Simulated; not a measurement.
**ScS: straining the crystal, equal strain of all cell vectors**

The task here is to estimate one member of a computed series from the others.

Computed with an electronic-structure code (DFT PBE, scalar-relativistic, plane waves, PAW, unless a step's input says otherwise).

2 further runs of the same task are left out: 2 set aside as unsound or not needed.

## The structure to begin with

Symmetry: Fm-3m, No. 225, cubic system. Conventional cell: a = 5.218 Å, b = 5.218 Å, c = 5.218 Å, α = 90.00°, β = 90.00°, γ = 90.00°. Sc (site symmetry m-3m) is surrounded by 6 S at 2.61 Å. S (site symmetry m-3m) is surrounded by 6 Sc at 2.61 Å.

Coordinates:

```xyz
4
Lattice="2.6090 2.6090 0.0000 -2.6090 2.6090 0.0000 0.0000 0.0000 5.2179" Properties=species:S:1:pos:R:3 pbc="T T T"
Sc    0.0000    2.6090    0.0000
Sc    0.0000    0.0000    2.6090
S     0.0000    0.0000    0.0000
S     0.0000    2.6090    2.6090
```

The unstrained cell comes from an earlier run at this level (4 atoms, E(σ→0) -6083.2926 eV, gap none (metal)).

Set-up of the first run:

input.yaml

```yaml
crystal:
  lattice:
    - [2.5698275585, 2.5698275585, 0.0]
    - [-2.5698275585, 2.5698275585, 0.0]
    - [0.0, 0.0, 5.1396551171]
  atoms:
    - { symbol: Sc, position: [0.5, 0.5, 0.0] }
    - { symbol: Sc, position: [0.0, 0.0, 0.5] }
    - { symbol: S, position: [0.0, 0.0, 0.0] }
    - { symbol: S, position: [0.5, 0.5, 0.5] }
basis:
  ecutwfc: 420
kpoints:
  mp_grid: { grid: [12, 12, 8] }
hamiltonian:
  xc: pbe
scf:
  occupations: { method: gaussian, width: 0.1 }
output:
  forces: true
  stress: true
  eigenvalues: true
```

Among the steps run: Strain -1.5 %; The cell strained by +1.5 %; Strain -3.0 %; The cell strained by +3.0 %; At -4.5 %; At +4.5 %.

One of the session's tables, all rows but one given; the rest of the session is left out.

Lengths are those of the vectors of the cell that was run; stresses in GPa:

| strain (%) | ΔE (meV/atom) | a (Å) | b (Å) | c (Å) |
| --- | --- | --- | --- | --- |
| -4.5 | 116.1 | 3.524 | 3.524 | 4.983 |
| -3.0 | ? | ? | ? | ? |
| -1.5 | 11.5 | 3.634 | 3.634 | 5.140 |
| +0.0 | 0.0 | 3.690 | 3.690 | 5.218 |
| +1.5 | 10.9 | 3.745 | 3.745 | 5.296 |
| +3.0 | 41.0 | 3.800 | 3.800 | 5.374 |
| +4.5 | 87.7 | 3.856 | 3.856 | 5.453 |

**Question.** Estimate the row for strain (%) = -3.0.

Worked estimate for «ΔE (meV/atom)». A straight line through the neighbours (-4.5, 116.1) and (-1.5, 11.5) gives 116.1 + (11.5 − 116.1) × (-3.0 + 4.5) / (-1.5 + 4.5) = 63.8; a parabola fitted to 3 rows on both sides gives 50.2.

**Answer.** ΔE (meV/atom): 48.8; a (Å): 3.579; b (Å): 3.579; c (Å): 5.061. In «ΔE (meV/atom)» the line misses by +15.0 and the parabola by +1.4.

ΔE is over the unstrained cell. Stress in GPa, positive in compression, on the Cartesian axes of the input. 

Wall times: PBE single point (7 runs, 4 atoms), 5.8 to 7.8 s each on one thread (processor not recorded); PBE cell relaxation (2 atoms), 13 s on one thread of Arm Neoverse V1. Launch command of the longest: `dft run input.yaml --threads 1 --pin off --max-ram 2560MiB --backend cpu --events-out ev --progress --plain --runs-dir out`. This isn't a like-for-like benchmark. Some hosts were shared, and the program was a development build.
